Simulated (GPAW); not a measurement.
Runs of GPAW 26.7.0 on RuN2. It takes space group Pnnm (No. 58, orthorhombic). Conventional cell: a = 4.113 Å, b = 4.931 Å, c = 2.717 Å, α = 90.00°, β = 90.00°, γ = 90.00°. Around Ru (site symmetry 2/m) lie 6 N at 2.08 to 2.12 Å. Around N (site symmetry m) lie 1 N at 1.34 Å. The cell comes from a database or a generator and needn't be the stable form of this composition.

```csv
task,level,potentials or basis,k mesh,band path,band points,mesh quality,pressure (GPa),largest force (eV/Å)
band structure,r2SCAN,"GPAW PAW data sets (gpaw-data 1.2.1), pw",4 × 4 × 7,"GXSYGZURTZ,YT,UX,SR",100,coarse,(b),0.20
single point,PBEsol,"PAW data sets generated in the run's folder for this functional, pw",7 × 6 × 10,-,-,not flagged,-14.1,0.12
band structure,PBEsol,"PAW data sets generated in the run's folder for this functional, pw",4 × 4 × 7,"GXSYGZURTZ,YT,UX,SR",100,coarse,-14.2,0.14
band structure,LDA,"the program's PAW data sets (release 1.2.1) made for this functional, pw",4 × 4 × 7,"GXSYGZURTZ,YT,UX,SR",100,coarse,(a),0.11
```

Alike in all rows: no spin polarisation; cell as given; cutoff (eV) 800; smearing fermi-dirac 0.05 eV.

**Question.** Fill in the values left out.

**Answer.** (a) -22.0; (b) -8.8.

Caveats: some runs use coarse meshes; the PAW data sets were made with another functional, which shifts forces and pressure a little (some runs).

Not every run made on this cell is shown here.

Wall time of the runs with 6 atoms in the input: PBEsol band structure, 4.2 min; LDA band structure, 4.2 min; PBEsol single point, 6 min; r2SCAN band structure, 9.3 min. They ran on one thread of Arm Neoverse V2 or Intel Xeon Platinum 8559C (Emerald Rapids). Each time covers all that its run computed. The hosts were shared, so the times are rough.
